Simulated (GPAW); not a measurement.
Crystal: InPd.

```
In Pd
1.0
     3.27188    0.00000    0.00000
     0.00000    3.27188    0.00000
     0.00000    0.00000    3.27188
In Pd
1 1
Direct
  0.00000 0.00000 0.00000
  0.50000 0.50000 0.50000
```

The cell comes from a database or a generator and needn't be the stable form of this composition.

- Program: GPAW 26.7.0
- Task: relaxation of cell and atoms
- Functional: RPBE
- Dispersion: D3(BJ)
- Potentials or basis: the program's PAW data sets (release 1.2.1) made for this functional
- Cutoff: 600 eV
- Basis: pw
- k mesh: 8 × 8 × 8
- Occupations: fermi-dirac, width 0.05 eV
- Spin: no spin polarisation

At the start: pressure -26.7 GPa; volume 17.51 Å³/atom.

**Question.** How do energy, volume and symmetry change on relaxing?

**Answer.** Over 5 steps the energy falls by 267.2 meV/atom and the volume is 14.80 Å³/atom (-15.5 %); space group Pm-3m (No. 221, to 0.05 Å).

Step by step:
| step | energy change (eV) | largest force (eV/Å) | pressure (GPa) | volume (Å³) |
| --- | --- | --- | --- | --- |
| 1 | 0.0000 | 0.0000 | -26.73 | 35.03 |
| 2 | -0.3106 | 0.0000 | -19.63 | 32.90 |
| 3 | -0.5081 | 0.0000 | 8.78 | 28.62 |
| 4 | -0.5337 | 0.0000 | -1.28 | 29.76 |
| 5 | -0.5343 | 0.0000 | -0.06 | 29.61 |

Final structure:
```yaml
crystal:
  lattice:
    - [3.09369, 0.00000, 0.00000]
    - [0.00000, 3.09369, 0.00000]
    - [0.00000, 0.00000, 3.09369]
  atoms:
    - { symbol: In, position: [0.00000, 0.00000, 0.00000] }
    - { symbol: Pd, position: [0.50000, 0.50000, 0.50000] }
```

Caveat: the real-space grid changes only in steps as the cell moves; the volume moved by over 15 % at a fixed basis, so the end points are rough; pairwise dispersion overbinds metals, which lowers pressure and volume.

Cost: the RPBE+D3(BJ) cell relaxation behind this (2 atoms in its input) took 2 min of wall time on one thread of Intel Xeon Platinum 8375C (Ice Lake). The host was shared with other jobs.
